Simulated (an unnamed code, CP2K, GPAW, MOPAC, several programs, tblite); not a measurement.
**What each method gives for PbI2 (P6_3mc)**

PbI2 (started from an entry of an open crystallographic database), relaxed with r2SCAN+rVV10 in the unnamed code, was computed with several methods. Space group P6_3mc (No. 186), hexagonal; a = 4.561 Å, c = 14.130 Å in the conventional setting, 42.43 Å³ an atom. Around Pb lie 6 I at 3.24 Å; around I lie 3 Pb at 3.24 Å. Spin-unpolarised throughout; all numbers are computed.

```
CELL_PARAMETERS angstrom
4.56145 0.00000 0.00000
-2.28072 3.95033 0.00000
0.00000 0.00000 14.12968
ATOMIC_POSITIONS crystal
Pb 0.33333 0.66667 0.00002
Pb 0.66667 0.33333 0.50002
I 0.33333 0.66667 0.36686
I 0.66667 0.33333 0.86686
I 0.00000 0.00000 0.63312
I 0.00000 0.00000 0.13312
```

Gaps and times are for a single point on this cell; volume and bulk modulus come from each method's own relaxation or energy curve at fixed shape, which is too stiff where a cell has free coordinates or axes. Times are rough, from shared hosts (Arm Neoverse V2), and each method has its own mesh and cell size. A double dagger marks a value from a curve with shape and coordinates held. A star marks a curve whose lowest point is an end point. PM6 (MOPAC), PM7 (MOPAC), GFN1-xTB (tblite), GFN2-xTB (tblite) treat a cluster of cells at its zone centre, which samples few k points: where these miss a band edge, the gap comes out too large for that reason alone. Gaps from k meshes are read at a limited set of points (mesh, symmetry points, PBE's band edges), so each method's own least gap may be somewhat smaller. xTB and the PM methods were fitted mostly to molecules, and can miss a solid's gap by electronvolts. Minimal bases can be far off for gaps. Curves at held shape can't give the bulk modulus of a layered or molecular crystal, so none is listed. GLLB-SC's gap includes the derivative discontinuity. d marks a direct gap, i an indirect one (no mark: not told apart), a dash a value that wasn't computed or didn't pass its checks.

```tsv
method	kind	gap (eV)	own volume (Å³/atom)	bulk modulus (GPa)	atoms computed	processor time
GFN1-xTB (tblite)	tight binding	3.01	39.40‡	–	54	–
GFN2-xTB (tblite)	tight binding	4.74	38.37*‡	–	54	–
light PBE (260 eV and a coarse mesh)	light plane-wave	2.25 d	–	–	6	4.1 s
PM6 (MOPAC)	semi-empirical	4.93	–	–	54	–
PM7 (MOPAC)	semi-empirical	6.63	37.72*‡	–	54	–
PBE/SZV (CP2K)	small basis	2.38 d	47.08*‡	–	6	–
PBE/DZVP (CP2K)	small basis	2.22 d	44.53‡	–	6	–
PBE	semilocal	2.24 d	–	–	6	19 s
r2SCAN	semilocal	2.64 d	–	–	6	41 s
GLLB-SC (GPAW)	model potential	3.73	–	–	6	–
```

Against r2SCAN (2.64 eV) and with closed or daggered gaps left aside, the nearest gap at the points sampled is that of PBE/SZV (CP2K) (-0.26 eV) and the farthest that of PM7 (MOPAC) (+3.99 eV). r2SCAN is only a yardstick of convenience: semilocal gaps usually lie below measured ones, which GLLB-SC and hybrids aim to mend.

Spin-orbit coupling is left out; in compounds of Pb, Bi, Tl or Hg it can lower a gap by up to about 1 eV, split its edges or invert the bands.
